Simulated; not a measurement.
YTe, one cell by several methods

```
Y Te
1.0
     0.00000    3.02490    3.09321
     3.02490    0.00000    3.09321
     3.02490    3.02490    0.00000
Y Te
1 1
Direct
  0.00000 0.00000 0.00000
  0.50000 0.50000 0.50000
```

Atoms are numbered in the order listed.

The cell is COD entry 9008769, as deposited and not checked against the literature; nothing was relaxed. The listed cell was then made from it by scaling, straining or moving an atom.

Spin polarisation is left out, and whether a magnetic state lies lower isn't shown here.

Spin–orbit coupling is left out, though it moves levels of the heavy atoms by tenths of an eV or more.

Levels of theory: DFT, PBE, PAW with the program's default frozen-core files, scalar-relativistic; DFT, PBE, all-electron PAW with datasets made for the crystal, scalar-relativistic; DFT, PBE, all-electron LAPW, scalar-relativistic.

For PAW: a Γ-centred 12×12×12 k mesh, Fermi–Dirac smearing of 0.05 eV, cutoff 420 eV, no spin polarisation. The crystal-made all-electron datasets (AE datasets) take a cutoff of 240 eV at this cell. LAPW targets a basis error of 0.5 meV/atom. The runs share mesh, smearing and spin set-up. Plane-wave (PAW) pressures include the program's estimate of the Pulay term.

Stress and pressure are positive in compression.

The change that made this cell: z strained by +1.5 % at fixed volume.

Spin–orbit coupling is left out, which moves gradients at and beside heavy atoms by some per cent and at worst by a factor of two.

In a metal, gradients converge slowly with the k mesh: the values move by tens of per cent from one mesh to another, at times in sign, so only the comparison on one mesh counts.

```csv
quantity,PAW,AE datasets,LAPW
pressure (GPa),2.51,2.51,2.51
stress xx (GPa),3.74,3.75,3.75
stress zz (GPa),0.03,0.04,0.04
largest principal field gradient Vzz at Y1 (10²¹ V/m²),1.93,1.89,–
largest principal field gradient Vzz at Te2 (10²¹ V/m²),3.09,3.07,–
```

PAW's pressure differs from the LAPW value by about 0.01 GPa or less.

Cost: 3 timed runs behind this (inputs of 2 atoms) took 13 to 49 s of wall time each, on one thread of Arm Neoverse V1. Launch command: `dft run input.yaml --threads 1 --pin off --max-ram 2048MiB --backend cpu --events-out ev --progress --plain --runs-dir out`. The hosts were shared, so the times are rough. The program was a development build.
